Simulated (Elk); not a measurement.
## Moving the functional in ZnS

```cif
data_structure
_symmetry_space_group_name_H-M 'P6_3mc'
_symmetry_Int_Tables_number 186
_cell_length_a 3.8110
_cell_length_b 3.8110
_cell_length_c 6.2340
_cell_angle_alpha 90.000
_cell_angle_beta 90.000
_cell_angle_gamma 120.000
_cell_volume 78.41
loop_
_atom_site_label
_atom_site_type_symbol
_atom_site_symmetry_multiplicity
_atom_site_Wyckoff_symbol
_atom_site_fract_x
_atom_site_fract_y
_atom_site_fract_z
_atom_site_occupancy
Zn1 Zn 2 b 0.66667 0.33333 0.50000 1
S1 S 2 b 0.66667 0.33333 0.88500 1
```

Kept alike: task band structure; k mesh 8 × 8 × 5; occupations fermi-dirac, width 0.05 eV; no spin polarisation. Program: Elk, all-electron APW+lo. The mesh is that of the run's cell of 4 atoms. No spin-orbit coupling.

| run | band gap (eV) |
| --- | --- |
| A | 3.897 |
| B | 1.989 |
| C | 2.106 |

Gaps are the smaller of the mesh's and the band path's.

**Question.** The runs differ in the functional alone: LDA; PBEsol; TB-mBJ. Which run is which?

**Answer.** Run A is TB-mBJ; run B is LDA; run C is PBEsol. The band gap runs from 1.989 (LDA) to 3.897 eV (TB-mBJ). Measured: 3.911 eV at 4 K (a printed reference work); nearest TB-mBJ, 0.014 eV off. The runs are for a static lattice.

Wall-clock times with 4 atoms in the input: LDA band structure, 57 s; PBEsol band structure, 59 s; TB-mBJ band structure, 5.4 min. They ran on 8 threads of Arm Neoverse V2. Launch command: `OMP_NUM_THREADS=8 elk`. This isn't a like-for-like benchmark. The hosts were shared with other jobs, which can slow a run.
